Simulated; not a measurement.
This is a field-response calculation (clamped ions) with a plane-wave code on a 12-atom cell of ZrO2 started from a crystallographic database; the level of theory is PBE. Cell and atoms come from a relaxation with r2SCAN.

```yaml
crystal:
  lattice:
    - [5.2866274263, 0.0, 0.0]
    - [0.0, 5.0727027697, 0.0]
    - [0.0, 0.0, 5.0980498608]
  atoms:
    - { symbol: Zr, position: [0.9694349818, 0.7335276702, 0.7512065003] }
    - { symbol: Zr, position: [0.0305650182, 0.2664723298, 0.2512065003] }
    - { symbol: Zr, position: [0.4694349818, 0.2664723298, 0.7512065003] }
    - { symbol: Zr, position: [0.5305650182, 0.7335276702, 0.2512065003] }
    - { symbol: O, position: [0.6341111608, 0.9322157607, 0.8928131634] }
    - { symbol: O, position: [0.3658888392, 0.0677842393, 0.3928131634] }
    - { symbol: O, position: [0.1341111608, 0.0677842393, 0.8928131634] }
    - { symbol: O, position: [0.8658888392, 0.9322157607, 0.3928131634] }
    - { symbol: O, position: [0.7705720014, 0.4636329632, -1.96637e-05] }
    - { symbol: O, position: [0.2294279986, 0.5363670368, 0.4999803363] }
    - { symbol: O, position: [0.2705720014, 0.5363670368, -1.96637e-05] }
    - { symbol: O, position: [0.7294279986, 0.4636329632, 0.4999803363] }
kpoints:
  mp_grid: { grid: [4, 4, 4] }
hamiltonian:
  xc: pbe
scf:
  occupations: { method: fixed }
dielectric: {}
```

The output follows, shortened, with numbered blanks.
```
Functional definition: PBE
Crystal: 12 atoms, lattice volume = 136.717 Å³
Basis set: ecut = 420 eV, 2649 PW (Γ)
Bands: 60, of which v1, the nominal top of the filled ones, is band 48 counted from 1 (47 counted from 0)
Symmetry: 4 space group operations
[1]
SCF converged after 9 iterations
Free energy (F): -21295.819335 eV
Fermi energy:    11.092657 eV
--- Per-component energies (eV) ---
  E_band       = -310.815553
  E_kinetic    = 2749.903112
  E_local      = -4760.343852
  E_nonlocal   = 685.829680
  E_hartree    = 1572.231051
  E_xc         = -1247.162917
  E_vxc        = -1530.316908
  E_paw        = -13075.831955
  E_vpaw       = -600.369632
  E_ewald      = -7220.464348
  ε∞ (high-frequency dielectric tensor):
[2]
  Born effective charges Z* (e; rows j = field, columns β = displacement):
    site 0:
[3]
    site 1:
[4]
    site 2:
[5]
    site 3:
[6]
    site 4:
[7]
    site 5:
[8]
    site 6:
[9]
    site 7:
[10]
    site 8:
[11]
    site 9:
[12]
    site 10:
[13]
    site 11:
[14]
  ε∞ is read to err by 2.1e-2, Z* by 2.2e-2 e
```

Problem. What stood in the gaps? They hold ε∞ (with the ionic part, where printed), the Born charges, the count of irreducible k points.

Solution.
```
[1]
k-points: 36 of 64 (irreducible under 1 space group operation, time reversal used)
[2]
        5.324473     0.000000     0.000000
        0.000000     5.668029     0.000000
        0.000000     0.000000     5.378678
[3]
         5.28164    0.03544    0.02346
        -0.37267    5.73318    0.18983
        -0.06325    0.28728    5.22161
[4]
         5.28164    0.03544   -0.02346
        -0.37267    5.73318   -0.18983
         0.06325   -0.28728    5.22161
[5]
         5.28164   -0.03544    0.02346
         0.37267    5.73318   -0.18983
        -0.06325   -0.28728    5.22161
[6]
         5.28164   -0.03544   -0.02346
         0.37267    5.73318    0.18983
         0.06325    0.28728    5.22161
[7]
        -2.55691    1.05782    0.30777
         0.82145   -3.08863    0.79714
         0.32491    0.79139   -2.60736
[8]
        -2.55691    1.05782   -0.30777
         0.82145   -3.08863   -0.79714
        -0.32491   -0.79139   -2.60736
[9]
        -2.55691   -1.05782    0.30777
        -0.82145   -3.08863   -0.79714
         0.32491   -0.79139   -2.60736
[10]
        -2.55691   -1.05782   -0.30777
        -0.82145   -3.08863    0.79714
        -0.32491    0.79139   -2.60736
[11]
        -2.72473    0.15473   -0.24534
         0.12483   -2.64455    0.32389
        -0.28775    0.23747   -2.61425
[12]
        -2.72473    0.15473    0.24534
         0.12483   -2.64455   -0.32389
         0.28775   -0.23747   -2.61425
[13]
        -2.72473   -0.15473   -0.24534
        -0.12483   -2.64455   -0.32389
        -0.28775   -0.23747   -2.61425
[14]
        -2.72473   -0.15473    0.24534
        -0.12483   -2.64455    0.32389
         0.28775    0.23747   -2.61425
```

The clamped-ion dielectric constant comes out as 5.32, 5.67 and 5.38 along x, y and z. Born charges, averaged over directions: Zr +5.41, O -2.75 to -2.66 e.

Command: `dft run input.yaml --threads 4 --pin off --max-ram 7372MiB --backend cpu --events-out ev --progress --plain --runs-dir out`.

Problem. What wall time did it need on 4 threads of Arm Neoverse V1, on a shared host, and what peak of host memory did it reach?

Solution. About 110 s, with a peak of 1.8 GiB.

No spin polarisation and no zero-point or thermal motion.
